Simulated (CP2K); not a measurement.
**MnO under changes of volume**

One of the cells (10.999 Å³/atom); the others are scaled copies at fixed shape and fractional positions:

```
CELL_PARAMETERS angstrom
3.14508 0.00000 0.00000
1.57254 2.72372 0.00000
1.57254 0.90791 2.56795
ATOMIC_POSITIONS crystal
Mn 0.00000 0.00000 0.00000
O 0.50000 0.50000 0.50000
```

The cell is a database's computed one.

```yaml
Program: CP2K 2026.2
Functional: LDA
Potentials_or_basis: GTH_POTENTIALS Mn GTH-PADE-q15, O GTH-PADE-q6; TZVP-MOLOPT-SR-GTH, TZVP-MOLOPT-PBE-GTH basis
Density_cutoff: 8163 eV
k_mesh: 10 × 10 × 10
Occupations: fermi-dirac, width 0.1 eV
Spin: collinear spin, ferromagnetic start
Starting_moments: "[4.0, 0.0] μB"
```

| volume (Å³/atom) | energy over the lowest point (meV/atom) | pressure (GPa) | moment (μB per cell) |
| --- | --- | --- | --- |
| 10.339 | 0.00 | -10.1 | 4.59 |
| 10.559 | 14.86 | -11.9 | 4.65 |
| 10.779 | 31.71 | -13.6 | 4.71 |
| 10.999 | 50.83 | -15.3 | 4.76 |
| 11.219 | 72.41 | -17.0 | 4.80 |
| 11.439 | 96.36 | -18.5 | 4.83 |
| 11.659 | ? | ? | ? |

Question: What does the run at 11.659 Å³/atom give?

Answer: Energy over the lowest point 122.20 meV/atom; pressure -19.8 GPa; moment 4.87 μB per cell.

Worked out: A Birch-Murnaghan fit of order 3 (a polynomial in V^(-2/3)) to the other rows has no minimum within the range. It gives 122.89 meV/atom at 11.659 Å³/atom, against the run's 122.20, and -dE/dV = -20.2 GPa, against -19.8. A parabola through the other rows of the moment, of slope 0.0901 μB per Å³/atom there, extrapolates to 4.85 μB, against the run's 4.87.

Energies are extrapolated to zero smearing.

Caveats: the basis of atomic orbitals isn't converged, which shifts pressures, moduli and gaps; a cell with one magnetic atom can't hold antiferromagnetic order, which such compounds often take.

Timing: 7 timed runs behind this (LDA single point; inputs of 2 atoms) took 90 s to 1.9 min of wall time each (median 96 s), on one thread of Intel Xeon Platinum 8488C (Sapphire Rapids). Launch command: `OMP_NUM_THREADS=1 cp2k.psmp -i mno_eos.inp -o mno_eos.out`. The hosts were shared, so the times are rough.
